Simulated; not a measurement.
TiH2:

```
Ti H
1.0
    -1.59650    1.59650    2.13350
     1.59650   -1.59650    2.13350
     1.59650    1.59650   -2.13350
Ti H
1 2
Direct
  0.00000 0.00000 0.00000
  0.25000 0.75000 0.50000
  0.75000 0.25000 0.50000
```

```yaml
Program: an electronic-structure code
Task: single point
Functional: PBE
Potentials_or_basis: built-in PAW
Cutoff: "420 eV (not typed: the program's choice for these potentials)"
k_mesh: 12 × 12 × 12
Occupations: fermi-dirac, width 0.05 eV
Spin: no spin polarisation
```

On this cell: pressure -1.0 GPa; largest force under 0.003 eV/Å; band gap on the k mesh none (metal or under the smearing width).

The same run follows on a disturbed copy (atoms moved at random, drawn with an rms of 0.05 Å):

```
CELL_PARAMETERS angstrom
-1.59650 1.59650 2.13350
1.59650 -1.59650 2.13350
1.59650 1.59650 -2.13350
ATOMIC_POSITIONS crystal
Ti 0.00394 0.00030 0.98696
H 0.26532 0.75788 0.50513
H 0.75114 0.25632 0.50780
```

Question: What changes?

Answer: The energy (extrapolated to zero smearing) moves by +4.3 meV/atom; pressure -0.8 GPa; largest force 0.381 eV/Å; band gap on the k mesh none (metal or under the smearing width).

Forces in eV/Å, atoms in the order of the input:
```
Ti   0.263  0.236 -0.144
H   -0.074 -0.160 -0.051
H   -0.189 -0.076  0.195
```

Stress tensor (GPa, compression positive):
```
-1.75 -0.02  0.47
-0.02  0.25  0.35
 0.47  0.35 -0.99
```

Of two timed runs behind this (PBE single point; inputs of 3 atoms), the shorter took 2.3 s of wall time and the longer 21 s, on one thread of Intel Xeon at 2.3 GHz. Launch command: `dft run input.yaml --threads 1 --pin off --max-ram 3584MiB --backend cpu --events-out ev --progress --plain --runs-dir out`. The hosts were shared with other jobs. The program was a development build.
